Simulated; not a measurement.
# Ti2O: the effect of exact exchange

Crystal: Ti2O.

```
Ti O
1.0
     2.91940    0.00000    0.00000
    -1.45970    2.52827    0.00000
     0.00000    0.00000    4.71300
Ti O
2 1
Direct
  0.33333 0.66667 0.72126
  0.66667 0.33333 0.27874
  0.00000 0.00000 0.00000
```

Alike in all runs:

| Property | Result |
| --- | --- |
| Program | unnamed code |
| Task | single point |
| Functional | HSE06 form with a typed share of exact exchange |
| Potentials or basis | built-in PAW |
| Cutoff | 420 eV (not typed: the program's choice for these potentials) |
| k mesh | 5 × 5 × 3 |
| Occupations | fermi-dirac, width 0.05 eV |
| Spin | no spin polarisation |

| exact exchange | pressure (GPa) | largest force (eV/Å) |
| --- | --- | --- |
| 0.05 | 10.8 | 1.04 |
| 0.1 | 9.6 | 1.00 |
| 0.15 | 8.4 | 0.95 |
| 0.2 | 7.2 | 0.90 |
| 0.25 | 6.0 | 0.85 |
| 0.3 | ? | ? |
| 0.4 | 2.7 | 0.69 |
| 0.5 | 0.6 | 0.58 |

Problem. What does the run with exact exchange 0.3 give?

Solution. Pressure 4.9 GPa; largest force 0.80 eV/Å.

Worked out: A straight line through the other rows of the pressure, of slope -22.7 GPa per unit of exact exchange, gives 5.0 GPa, against the run's 4.9. A straight line through the other rows of the largest force, of slope -1.03 eV/Å per unit of exact exchange, gives 0.79 eV/Å, against the run's 0.80.

Caveats: all runs use coarse meshes; the PAW data sets come from PBE, with cores solved anew for the run's functional, which leaves a small shift of forces and pressure; the thresholds are loose for stress; forces of over 1 eV/Å show positions far from the minimum, so gaps and moduli don't describe the material at rest (some runs).

Cost: 8 timed runs behind this (inputs of 3 atoms) took 8.7 to 13 s of wall time each (median 12 s), on 2 threads of Arm Neoverse V1 or Intel Xeon Platinum 8559C (Emerald Rapids). Launch command: `dft run input.yaml --threads 2 --pin off --max-ram 5632MiB --backend cpu --events-out ev --progress --plain --runs-dir out`. The hosts were shared, and the program was a development build.
